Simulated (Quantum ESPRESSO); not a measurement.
# BiTeBr (P3m1) in Quantum ESPRESSO: a series of runs

The runs below take BiTeBr through single point, equation of state, with PBEsol.

Program: Quantum ESPRESSO 7.5. These are calculated values, not measurements. Logs are shortened: lines on timing, memory, paths and dates and some standing lists are left out, and cuts for length are marked.

## Step 1: Starting point

The structure is trigonal, space group P3m1 (No. 156). Conventional cell: a = 4.310 Å, b = 4.310 Å, c = 6.808 Å, α = 90.00°, β = 90.00°, γ = 120.00°. Bi (site symmetry 3m) is surrounded by 3 Te at 3.03 Å and 3 Br at 3.11 Å. Te (site symmetry 3m) is surrounded by 3 Bi at 3.03 Å. Br (site symmetry 3m) is surrounded by 3 Bi at 3.11 Å.

The cell is a database's computed one.

## Step 2: Single point, PBEsol, 34.31 Å³/atom

The input, pw.in:

```
&CONTROL
  calculation = 'scf'
  prefix = 'pwscf'
  outdir = './tmp'
  pseudo_dir = './pseudo'
  tstress = .true.
  disk_io = 'nowf'
/
&SYSTEM
  ibrav = 0
  nat = 3
  ntyp = 3
  ecutwfc = 80
  nbnd = 27
  occupations = 'smearing'
  smearing = 'fd'
  degauss = 0.00367493
/
&ELECTRONS
  conv_thr = 6d-10
  electron_maxstep = 120
  mixing_beta = 0.5
/
ATOMIC_SPECIES
Bi   208.9804 Bi.upf
Te   127.6000 Te.upf
Br    79.9040 Br.upf
CELL_PARAMETERS angstrom
   4.2216489313    0.0000000000    0.0000000000
  -2.1108244656    3.6560552204    0.0000000000
   0.0000000000    0.0000000000    6.6688000776
ATOMIC_POSITIONS crystal
Bi     0.0000000000    0.0000000000    0.0061479500
Te     0.3333333333    0.6666666667    0.2609319900
Br     0.6666666667    0.3333333333    0.7329200600
K_POINTS automatic
7 7 4 0 0 0
```

Potentials or basis: PseudoDojo 0.4.1 SR PBEsol standard.

Command:

```sh
> OMP_NUM_THREADS=1 mpirun -n 2 pw.x -nk 2 -in pw.in > pw.out
```

pw.out:

```text
This program is part of the open-source Quantum ESPRESSO suite
     for quantum simulation of materials; please cite
         "P. Giannozzi et al., J. Phys.:Condens. Matter 21 395502 (2009);
         "P. Giannozzi et al., J. Phys.:Condens. Matter 29 465901 (2017);
         "P. Giannozzi et al., J. Chem. Phys. 152 154105 (2020);
     in publications or presentations arising from this work. More details at

     Message from routine setup:
     using ibrav=0 with symmetry is DISCOURAGED, use correct ibrav instead

     K-points division:     npool     =       2
     Subspace diagonalization in iterative solution of the eigenvalue problem:
     a serial algorithm will be used

     G-vector sticks info
     --------------------
     sticks:   dense  smooth     PW     G-vecs:    dense   smooth      PW
     Sum        1393    1393    385                67175    67175    9975

     Using Slab Decomposition

     bravais-lattice index     =            0
     lattice parameter (alat)  =       7.9778  a.u.
     unit-cell volume          =     694.6070 (a.u.)^3
     number of atoms/cell      =            3
     number of atomic types    =            3
     number of electrons       =        38.00
     number of Kohn-Sham states=           27
     kinetic-energy cutoff     =      80.0000  Ry
     charge density cutoff     =     320.0000  Ry
     scf convergence threshold =      6.0E-10
     mixing beta               =       0.5000
     number of iterations used =            8  plain     mixing
     Exchange-correlation= PBESOL
                           (   1   4  10   8   0   0   0)

     celldm(1)=   7.977760  celldm(2)=   0.000000  celldm(3)=   0.000000
     celldm(4)=   0.000000  celldm(5)=   0.000000  celldm(6)=   0.000000

     crystal axes: (cart. coord. in units of alat)
               a(1) = (   1.000000   0.000000   0.000000 )
               a(2) = (  -0.500000   0.866025   0.000000 )
               a(3) = (   0.000000   0.000000   1.579667 )

     reciprocal axes: (cart. coord. in units 2 pi/alat)
               b(1) = (  1.000000  0.577350 -0.000000 )
               b(2) = (  0.000000  1.154701  0.000000 )
               b(3) = (  0.000000 -0.000000  0.633045 )

     PseudoPot. # 1 for Bi read from file:
     Bi.upf
     Pseudo is Norm-conserving + core correction, Zval = 15.0
     Generated using ONCVPSP code by D. R. Hamann
     Using radial grid of 1472 points,  6 beta functions with:
                l(1) =   0
                l(2) =   0
                l(3) =   1
                l(4) =   1
                l(5) =   2
                l(6) =   2

     PseudoPot. # 2 for Te read from file:
     Te.upf
     Pseudo is Norm-conserving + core correction, Zval = 16.0
     Generated using ONCVPSP code by D. R. Hamann
     Using radial grid of 1294 points,  6 beta functions with:
                l(1) =   0
                l(2) =   0
                l(3) =   1
                l(4) =   1
                l(5) =   2
                l(6) =   2

     PseudoPot. # 3 for Br read from file:
     Br.upf
     Pseudo is Norm-conserving + core correction, Zval =  7.0
     Generated using ONCVPSP code by D. R. Hamann
     Using radial grid of 1098 points,  6 beta functions with:
                l(1) =   0
                l(2) =   0
                l(3) =   1
                l(4) =   1
                l(5) =   2
                l(6) =   2

     atomic species   valence    mass     pseudopotential
     Bi               15.00   208.98040     Bi( 1.00)
     Te               16.00   127.60000     Te( 1.00)
     Br                7.00    79.90400     Br( 1.00)

      6 Sym. Ops. (no inversion) found

   Cartesian axes

     site n.     atom                  positions (alat units)
         1        Bi     tau(   1) = (   0.0000000   0.0000000   0.0097117  )
         2        Te     tau(   2) = (  -0.0000000   0.5773503   0.4121857  )
         3        Br     tau(   3) = (   0.5000000   0.2886751   1.1577697  )

     number of k points=    28  Fermi-Dirac smearing, width (Ry)=  0.0037
                       cart. coord. in units 2pi/alat
        k(    1) = (   0.0000000   0.0000000   0.0000000), wk =   0.0102041
        k(    2) = (   0.0000000   0.0000000   0.1582612), wk =   0.0204082
        k(    3) = (   0.0000000   0.0000000  -0.3165224), wk =   0.0102041
        k(    4) = (   0.0000000   0.1649572   0.0000000), wk =   0.0612245
        k(    5) = (   0.0000000   0.1649572   0.1582612), wk =   0.0612245
        k(    6) = (   0.0000000   0.1649572  -0.3165224), wk =   0.0612245
[... 20 lines left out ...]
        k(   27) = (   0.0000000  -0.4948717   0.1582612), wk =   0.0612245
        k(   28) = (  -0.1428571  -0.4123930   0.1582612), wk =   0.1224490

     Dense  grid:    67175 G-vectors     FFT dimensions: (  45,  45,  72)

     Initial potential from superposition of free atoms

     starting charge      37.9990, renormalised to      38.0000
[... 118 lines left out ...]
     4.8512   5.6841   6.3177   8.4575   9.1488   9.3948  12.5833  13.0392
    14.1327  14.4239  15.0179

          k = 0.0000 0.3299 0.0000 (  8398 PWs)   bands (ev):

   -29.5085 -29.5073 -29.4882 -29.4879 -29.4775 -16.0533 -16.0333 -16.0276
   -16.0186 -16.0168  -7.9446  -5.2016  -2.3604   2.6485   3.4573   3.8304
     5.1362   5.5743   6.0305   8.3530   9.5163   9.9853  11.7448  13.6821
    14.6808  15.0390  15.8855

          k = 0.0000 0.3299 0.1583 (  8391 PWs)   bands (ev):

   -29.5085 -29.5073 -29.4882 -29.4879 -29.4775 -16.0533 -16.0333 -16.0276
   -16.0186 -16.0168  -7.9358  -5.2287  -2.3638   2.9382   3.6525   3.9093
     4.6330   5.3929   5.5584   8.8879   9.7579  10.3781  12.2570  13.5177
    13.7693  14.7700  14.8460

          k = 0.0000 0.3299-0.3165 (  8386 PWs)   bands (ev):

   -29.5085 -29.5073 -29.4882 -29.4879 -29.4775 -16.0533 -16.0333 -16.0276
   -16.0186 -16.0167  -7.9262  -5.2674  -2.3121   2.7347   3.7999   3.9481
     4.6949   5.3221   5.6519   8.9172   9.7783  10.0398  12.0530  13.8150
    14.2121  14.8107  15.1438

          k = 0.0000 0.4949 0.0000 (  8396 PWs)   bands (ev):

   -29.5085 -29.5066 -29.4884 -29.4880 -29.4771 -16.0602 -16.0312 -16.0305
   -16.0142 -16.0116  -7.7788  -4.6957  -2.9657   2.3104   3.1344   3.5312
     4.4567   5.4475   5.8336   8.4195   9.6004  10.5384  11.1976  14.6396
    15.5150  16.3013  16.5588
[... 52 lines left out ...]
   -29.5083 -29.5070 -29.4883 -29.4880 -29.4772 -16.0548 -16.0347 -16.0277
   -16.0189 -16.0122  -7.8088  -4.8631  -2.7792   2.3546   3.0949   3.6253
     4.9727   5.0526   5.8918   9.0770   9.7941   9.9130  12.1949  13.7711
    14.3129  14.6997  15.5795

          k = 0.1429 0.5774 0.0000 (  8388 PWs)   bands (ev):

   -29.5082 -29.5067 -29.4884 -29.4880 -29.4771 -16.0575 -16.0345 -16.0287
   -16.0153 -16.0113  -7.7345  -4.4500  -3.2358   2.3826   3.0628   3.3207
     4.4023   4.8359   5.7320   9.3015   9.6779  10.6653  11.5347  14.4112
    15.1645  16.1162  16.5837

          k = 0.1429 0.5774 0.1583 (  8383 PWs)   bands (ev):

   -29.5082 -29.5067 -29.4884 -29.4880 -29.4771 -16.0575 -16.0345 -16.0287
   -16.0153 -16.0113  -7.7324  -4.4383  -3.2545   2.1660   2.9545   3.4822
     4.6786   4.9775   5.7566   9.1457   9.7647  10.1771  11.7872  14.2986
    15.1286  15.4998  16.3354

          k = 0.1429 0.5774-0.3165 (  8384 PWs)   bands (ev):

   -29.5082 -29.5067 -29.4884 -29.4880 -29.4771 -16.0576 -16.0345 -16.0287
   -16.0153 -16.0113  -7.7303  -4.4262  -3.2735   1.9974   2.9542   3.4323
     5.0568   5.3362   5.5251   9.1844   9.5189   9.8496  12.2236  13.5855
    15.3196  15.5990  16.0237

          k = 0.2857 0.4949 0.0000 (  8391 PWs)   bands (ev):

   -29.5078 -29.5071 -29.4883 -29.4882 -29.4770 -16.0514 -16.0401 -16.0242
   -16.0196 -16.0118  -7.7168  -4.2869  -3.4004   2.5824   2.8248   3.3460
     4.1631   4.7355   5.4486   9.8403  10.4566  10.5030  12.5666  13.0092
    14.5552  15.6791  16.5100

          k = 0.2857 0.4949 0.1583 (  8393 PWs)   bands (ev):

   -29.5078 -29.5071 -29.4883 -29.4882 -29.4770 -16.0514 -16.0401 -16.0242
   -16.0196 -16.0118  -7.7150  -4.2835  -3.3979   2.3669   2.6898   3.1452
     4.5344   5.1731   5.7469   9.2413  10.0728  10.3900  12.7802  13.1922
    14.7209  15.3704  16.0292

          k = 0.2857 0.4949-0.3165 (  8384 PWs)   bands (ev):

   -29.5078 -29.5071 -29.4883 -29.4882 -29.4770 -16.0514 -16.0402 -16.0242
   -16.0196 -16.0118  -7.7132  -4.2801  -3.3953   2.2567   2.4984   2.9940
     5.0673   5.4630   5.9952   8.8135   9.6894  10.0711  13.1065  13.6791
    14.1121  14.8494  15.9742

          k = 0.0000-0.1650 0.1583 (  8413 PWs)   bands (ev):

   -29.5086 -29.5082 -29.4880 -29.4879 -29.4780 -16.0456 -16.0393 -16.0239
   -16.0224 -16.0207  -8.1223  -5.6509  -1.8666   3.5290   4.1124   4.2698
     5.3360   5.7908   6.3821   8.1846   9.0592   9.2810  12.3747  13.5479
    14.1533  14.4553  14.6325

          k = 0.0000-0.3299 0.1583 (  8391 PWs)   bands (ev):

   -29.5085 -29.5073 -29.4882 -29.4879 -29.4775 -16.0533 -16.0333 -16.0276
   -16.0186 -16.0168  -7.9351  -5.2406  -2.3077   2.5190   3.4857   3.8629
     5.3566   5.5069   6.0258   8.3673   9.5420   9.6797  11.6377  14.1286
    14.7309  15.4311  15.7932

          k = 0.0000-0.4949 0.1583 (  8390 PWs)   bands (ev):

   -29.5085 -29.5066 -29.4884 -29.4880 -29.4771 -16.0602 -16.0312 -16.0305
   -16.0142 -16.0116  -7.7752  -4.7021  -2.9636   2.0352   3.3013   3.5907
     5.0571   5.3014   5.4807   8.6868   9.7214   9.7977  11.4274  14.6523
    15.4282  15.9796  16.6630

          k =-0.1429-0.4124 0.1583 (  8395 PWs)   bands (ev):

   -29.5083 -29.5070 -29.4883 -29.4880 -29.4772 -16.0548 -16.0347 -16.0276
   -16.0189 -16.0122  -7.8135  -4.8557  -2.7633   2.2799   3.2052   3.5388
     4.6781   5.3347   6.0247   8.8450   9.7640   9.9660  11.7970  13.7393
    14.9410  15.5179  15.9259

     the Fermi energy is     7.0856 ev

!    total energy              =    -404.74814289 Ry
     estimated scf accuracy    <          4.1E-11 Ry
     smearing contrib. (-TS)   =      -0.00000001 Ry
     internal energy E=F+TS    =    -404.74814288 Ry

     The total energy is F=E-TS. E is the sum of the following terms:
     one-electron contribution =    -200.53348639 Ry
     hartree contribution      =     115.44442423 Ry
     xc contribution           =    -101.99703009 Ry
     ewald contribution        =    -217.66205063 Ry

     convergence has been achieved in  10 iterations

     Computing stress (Cartesian axis) and pressure

          total   stress  (Ry/bohr**3)                   (kbar)     P=       17.15
   0.00011666  -0.00000000   0.00000000           17.16       -0.00        0.00
  -0.00000000   0.00011666   0.00000000           -0.00       17.16        0.00
   0.00000000   0.00000000   0.00011651            0.00        0.00       17.14

=------------------------------------------------------------------------------=
   JOB DONE.
=------------------------------------------------------------------------------=
```

Run time: 1.8 min. Hardware: 2 MPI ranks of AMD EPYC, shared host; peak memory 0.3 GiB.

Results:

```
Free energy            : -5506.8790 eV
Pressure               : 1.7 GPa
Band gap on the k mesh : 1.22 eV, direct
```

Caveat: spin-orbit coupling is left out, which as a rule narrows the gap of such compounds by several tenths of an eV; an odd mesh through Γ misses points on the zone boundary, where band edges often lie; this functional lacks dispersion, which binds the layers, so the pressure and a relaxed spacing across them are unreliable.

## Step 3: Single point, PBEsol, 35.04 Å³/atom

pw.in: that of step 2 with these lines changed.

```diff
@@ -28,5 +28,5 @@
 CELL_PARAMETERS angstrom
-   4.2216489313    0.0000000000    0.0000000000
-  -2.1108244656    3.6560552204    0.0000000000
-   0.0000000000    0.0000000000    6.6688000776
+   4.2513798329    0.0000000000    0.0000000000
+  -2.1256899164    3.6818029364    0.0000000000
+   0.0000000000    0.0000000000    6.7157650058
 ATOMIC_POSITIONS crystal
```

Potentials or basis: PseudoDojo 0.4.1 SR PBEsol standard.

Command:

```sh
> OMP_NUM_THREADS=1 mpirun -n 2 pw.x -nk 2 -in pw.in > pw.out
```

Run time: 1.8 min. Hardware: 2 MPI ranks of AMD EPYC, shared host; peak memory 0.32 GiB.

The run converged. Its results:

```
Free energy            : -5506.8955 eV
Pressure               : 0.7 GPa
Band gap on the k mesh : 1.22 eV, direct
```

Caveat: spin-orbit coupling is left out, which as a rule narrows the gap of such compounds by several tenths of an eV; an odd mesh through Γ misses points on the zone boundary, where band edges often lie; this functional lacks dispersion, which binds the layers, so the pressure and a relaxed spacing across them are unreliable.

## Step 4: Single point, PBEsol, 35.77 Å³/atom

pw.in: that of step 3 with these lines changed.

```diff
@@ -28,5 +28,5 @@
 CELL_PARAMETERS angstrom
-   4.2513798329    0.0000000000    0.0000000000
-  -2.1256899164    3.6818029364    0.0000000000
-   0.0000000000    0.0000000000    6.7157650058
+   4.2807006204    0.0000000000    0.0000000000
+  -2.1403503102    3.7071954832    0.0000000000
+   0.0000000000    0.0000000000    6.7620820901
 ATOMIC_POSITIONS crystal
```

Command:

```sh
> OMP_NUM_THREADS=1 mpirun -n 2 pw.x -nk 2 -in pw.in > pw.out
```

Run time: 2.3 min. Hardware: 2 MPI ranks of AMD EPYC, shared host; peak memory 0.32 GiB.

Results (log left out):

```yaml
Free_energy: -5506.8989 eV
Pressure: -0.2 GPa
Band_gap_on_the_k_mesh: 1.22 eV, direct
```

Caveat: spin-orbit coupling is left out, which as a rule narrows the gap of such compounds by several tenths of an eV; an odd mesh through Γ misses points on the zone boundary, where band edges often lie; this functional lacks dispersion, which binds the layers, so the pressure and a relaxed spacing across them are unreliable.

## Step 5: Single point, PBEsol, 36.50 Å³/atom

pw.in: that of step 4 with these lines changed.

```diff
@@ -28,5 +28,5 @@
 CELL_PARAMETERS angstrom
-   4.2807006204    0.0000000000    0.0000000000
-  -2.1403503102    3.7071954832    0.0000000000
-   0.0000000000    0.0000000000    6.7620820901
+   4.3096251506    0.0000000000    0.0000000000
+  -2.1548125753    3.7322448612    0.0000000000
+   0.0000000000    0.0000000000    6.8077732200
 ATOMIC_POSITIONS crystal
```

Command:

```sh
> OMP_NUM_THREADS=1 mpirun -n 2 pw.x -nk 2 -in pw.in > pw.out
```

It took 98 s on 2 MPI ranks of AMD EPYC, shared host; peak memory 0.34 GiB.

It converged, with:

| Quantity | Value |
| --- | --- |
| Free energy | -5506.8905 eV |
| Pressure | -1.0 GPa |
| Band gap on the k mesh | 1.22 eV, direct |

Caveat: spin-orbit coupling is left out, which as a rule narrows the gap of such compounds by several tenths of an eV; an odd mesh through Γ misses points on the zone boundary, where band edges often lie; this functional lacks dispersion, which binds the layers, so the pressure and a relaxed spacing across them are unreliable.

## Step 6: Single point, PBEsol, 37.23 Å³/atom

pw.in: that of step 5 with these lines changed.

```diff
@@ -28,5 +28,5 @@
 CELL_PARAMETERS angstrom
-   4.3096251506    0.0000000000    0.0000000000
-  -2.1548125753    3.7322448612    0.0000000000
-   0.0000000000    0.0000000000    6.8077732200
+   4.3381665463    0.0000000000    0.0000000000
+  -2.1690832731    3.7569624349    0.0000000000
+   0.0000000000    0.0000000000    6.8528591248
 ATOMIC_POSITIONS crystal
```

Potentials or basis: PseudoDojo 0.4.1 SR PBEsol standard.

Command:

```sh
> OMP_NUM_THREADS=1 mpirun -n 2 pw.x -nk 2 -in pw.in > pw.out
```

It took 1.7 min on 2 MPI ranks of AMD EPYC, shared host; peak memory 0.34 GiB.

Results (log left out):

| Property | Result |
| --- | --- |
| Free energy | -5506.8718 eV |
| Pressure | -1.7 GPa |
| Band gap on the k mesh | 1.21 eV, direct |

Caveat: spin-orbit coupling is left out, which as a rule narrows the gap of such compounds by several tenths of an eV; an odd mesh through Γ misses points on the zone boundary, where band edges often lie; this functional lacks dispersion, which binds the layers, so the pressure and a relaxed spacing across them are unreliable.

## Step 7: Single point, PBEsol, 37.96 Å³/atom

pw.in: that of step 6 with these lines changed.

```diff
@@ -28,5 +28,5 @@
 CELL_PARAMETERS angstrom
-   4.3381665463    0.0000000000    0.0000000000
-  -2.1690832731    3.7569624349    0.0000000000
-   0.0000000000    0.0000000000    6.8528591248
+   4.3663372483    0.0000000000    0.0000000000
+  -2.1831686241    3.7813589785    0.0000000000
+   0.0000000000    0.0000000000    6.8973594569
 ATOMIC_POSITIONS crystal
```

Command:

```sh
> OMP_NUM_THREADS=1 mpirun -n 2 pw.x -nk 2 -in pw.in > pw.out
```

Run time: 1.7 min. Hardware: 2 MPI ranks of AMD EPYC, shared host; peak memory 0.34 GiB.

Results (log left out):

```
Free energy            : -5506.8437 eV
Pressure               : -2.4 GPa
Band gap on the k mesh : 1.21 eV, direct
```

Caveat: spin-orbit coupling is left out, which as a rule narrows the gap of such compounds by several tenths of an eV; an odd mesh through Γ misses points on the zone boundary, where band edges often lie; this functional lacks dispersion, which binds the layers, so the pressure and a relaxed spacing across them are unreliable.

## Step 8: Single point, PBEsol, 38.69 Å³/atom

pw.in: that of step 7 with these lines changed.

```diff
@@ -28,5 +28,5 @@
 CELL_PARAMETERS angstrom
-   4.3663372483    0.0000000000    0.0000000000
-  -2.1831686241    3.7813589785    0.0000000000
-   0.0000000000    0.0000000000    6.8973594569
+   4.3941490634    0.0000000000    0.0000000000
+  -2.1970745317    3.8054447169    0.0000000000
+   0.0000000000    0.0000000000    6.9412928673
 ATOMIC_POSITIONS crystal
```

Command:

```sh
> OMP_NUM_THREADS=1 mpirun -n 2 pw.x -nk 2 -in pw.in > pw.out
```

Wall time 2 min (2 MPI ranks of AMD EPYC, shared host); peak memory 0.36 GiB.

Results (log left out):

| Quantity | Value |
| --- | --- |
| Free energy | -5506.8073 eV |
| Pressure | -2.9 GPa |
| Band gap on the k mesh | 1.21 eV, direct |

Caveat: spin-orbit coupling is left out, which as a rule narrows the gap of such compounds by several tenths of an eV; an odd mesh through Γ misses points on the zone boundary, where band edges often lie; this functional lacks dispersion, which binds the layers, so the pressure and a relaxed spacing across them are unreliable.

## Step 9: Equation of state, PBEsol

Potentials or basis: PseudoDojo 0.4.1 SR PBEsol standard.

This step only gathers the single runs of the series.

What came out:

- Equilibrium volume: 35.60 Å³/atom
- Bulk modulus at fixed shape and positions: 43 GPa
- Pressure derivative of the bulk modulus: 4.6

Energy against volume, from the lowest point:
```tsv
volume (Å³/atom)	energy (meV/atom)
34.310	6.61
35.040	1.12
35.770	0.00
36.500	2.78
37.230	9.04
37.960	18.39
38.690	30.52
```

Caveat: the cell was scaled at fixed shape and fractional positions, which overstates the stiffness of a crystal with free parameters, most of all of layers and chains; spin-orbit coupling is left out, which moves the levels of the heavy elements; this functional lacks dispersion, which binds the layers, so the pressure and a relaxed spacing across them are unreliable.

## Step 10: For comparison

An earlier run on the cell as given: functional PBE; potentials or basis SSSP 1.3 efficiency PBE; cutoff 748 eV; density cutoff 5987 eV; k mesh 7 × 7 × 4; occupations fermi-dirac, width 0.05 eV; no spin polarisation.

* Pressure: 0.9 GPa
* Largest force: 0.118 eV/Å
* Band gap on the k mesh: 1.29 eV, direct
